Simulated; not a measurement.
# Migration of Na in LiCl

All numbers below come from DFT PBE, scalar-relativistic, plane waves, PAW. Settings: 420 eV cutoff, 2×2×2 k-mesh, Gaussian smearing of 0.02 eV, no spin polarisation.

In a supercell of 16 host sites with charge +1, interstitial Na hops to an equivalent place, moving 2.53 Å between the relaxed ends. Climbing-image nudged elastic band at fixed cell with images 0 (start) to 6 (end), the path measured over all atoms, converged to 0.05 eV/Å; the order of the saddle wasn't checked, and the small cell leaves errors of about a tenth of an eV.

Command:

```bash
dft run input.yaml --threads 4 --pin off --max-ram 8192MiB --backend cpu --events-out ev --progress --plain --runs-dir out
```

Input:

```yaml
crystal:
  lattice:
    - [0.0, 5.1489337285, -5.1489337285]
    - [5.1489337285, 5.1489337285, 0.0]
    - [5.1489337285, 0.0, -5.1489337285]
  atoms:
    - { symbol: Li, position: [0.4307011077, 0.522699758, 0.0219723533] }
    - { symbol: Li, position: [0.501310994, 0.0014220147, -0.00654008] }
    - { symbol: Li, position: [1.0219809631, 0.521346823, 0.0210212769] }
    - { symbol: Li, position: [1.0225207812, -0.0676590791, 0.0212939089] }
    - { symbol: Li, position: [0.5012627618, 0.4933186841, 0.5015133529] }
    - { symbol: Li, position: [0.50130388, 0.0014512619, 0.5014424792] }
    - { symbol: Li, position: [1.0216804703, 0.5211201738, 0.4338559293] }
    - { symbol: Li, position: [0.9931767224, 0.0013770439, 0.5015531091] }
    - { symbol: Cl, position: [0.2499728119, 0.7499357843, 0.2501211773] }
    - { symbol: Cl, position: [0.2499384681, 0.2479676819, 0.2498788227] }
    - { symbol: Cl, position: [0.7486654746, 0.7496828052, 0.2496319826] }
    - { symbol: Cl, position: [0.7390680451, 0.2393149783, 0.2798780006] }
    - { symbol: Cl, position: [0.2500271881, 0.7500642157, 0.7473208284] }
    - { symbol: Cl, position: [0.2760602938, 0.2403374422, 0.7406478744] }
    - { symbol: Cl, position: [0.7394178021, 0.7781406484, 0.7400406598] }
    - { symbol: Cl, position: [0.7392207323, 0.2395522083, 0.7396195796] }
    - { symbol: Na, position: [0.8715845864, 0.374160945, 0.8763546887] }
total_charge: 1
basis:
  ecutwfc: 420
  xc_grid: 2
kpoints:
  mp_grid: { grid: [2, 2, 2], shift: [0.0, 0.0, 0.0] }
hamiltonian:
  xc: pbe
scf:
  occupations: { method: gaussian, width: 0.02 }
output:
  forces: true
neb:
  images: 5
  f_tol: 0.05
  max_iterations: 70
  order_check: false
  final_atoms:
    - { symbol: Li, position: [0.477300242, 0.5692988923, -0.024626781] }
    - { symbol: Li, position: [0.4788798262, -0.0216804703, -0.0233434266] }
    - { symbol: Li, position: [0.9985487381, 0.49869612, 0.0041976211] }
    - { symbol: Li, position: [1.0676590791, -0.0225207812, -0.023844389] }
    - { symbol: Li, position: [0.5066813159, 0.4987372382, 0.4960947987] }
    - { symbol: Li, position: [0.478653177, -0.0219809631, 0.5643490629] }
    - { symbol: Li, position: [0.9985779853, 0.498689006, 0.4961929287] }
    - { symbol: Li, position: [0.9986229561, 0.0068232776, 0.4961068755] }
    - { symbol: Cl, position: [0.2500642157, 0.7500271881, 0.2500297735] }
    - { symbol: Cl, position: [0.2218593516, 0.2605821979, 0.2575991103] }
    - { symbol: Cl, position: [0.7596625578, 0.7239397062, 0.2570456104] }
    - { symbol: Cl, position: [0.7606850217, 0.2609319549, 0.258261024] }
    - { symbol: Cl, position: [0.2499357843, 0.7499728119, 0.7474122322] }
    - { symbol: Cl, position: [0.2503171948, 0.2513345254, 0.7479802624] }
    - { symbol: Cl, position: [0.7520323181, 0.7500615319, 0.7477849726] }
    - { symbol: Cl, position: [0.7604477917, 0.2607792677, 0.7183925202] }
    - { symbol: Na, position: [0.625839055, 0.1284154136, 1.1221002201] }
```

Course of the band:

| iteration | largest band force (eV/Å) | climbing image | energies over image 0 (eV) |
| --- | --- | --- | --- |
| 1 | 4.418 | none | 0.000 0.654 2.114 2.920 2.114 0.654 0.000 |
| 2 | 1.224 | none | 0.000 0.202 0.575 0.947 0.575 0.202 0.000 |
| 3 | 0.229 | 3 | 0.000 0.062 0.253 0.451 0.253 0.062 0.000 |
| 4 | 0.202 | 3 | 0.000 0.060 0.241 0.397 0.241 0.060 0.000 |
| 5 | 0.034 | 3 | 0.000 0.052 0.213 0.364 0.213 0.052 0.000 |

Final band:

```csv
image,path (Å),E − E(0) (eV),Na x (Å),Na y (Å),Na z (Å),force on Na (eV/Å)
0,0.00,0.000,6.439,6.414,-9.000,0.01
1,0.59,0.052,6.436,6.076,-9.001,0.11
2,1.17,0.213,6.439,5.666,-8.998,0.29
3,1.76,0.364,6.441,5.149,-8.996,0.01
4,2.35,0.213,6.439,4.631,-8.998,0.29
5,2.93,0.052,6.436,4.222,-9.001,0.11
6,3.52,0.000,6.439,3.884,-9.000,0.01
```

Barrier 0.36 eV. The run took 56 s on 4 threads of Arm Neoverse V2, with other jobs on the host, peak memory 1.3 GiB.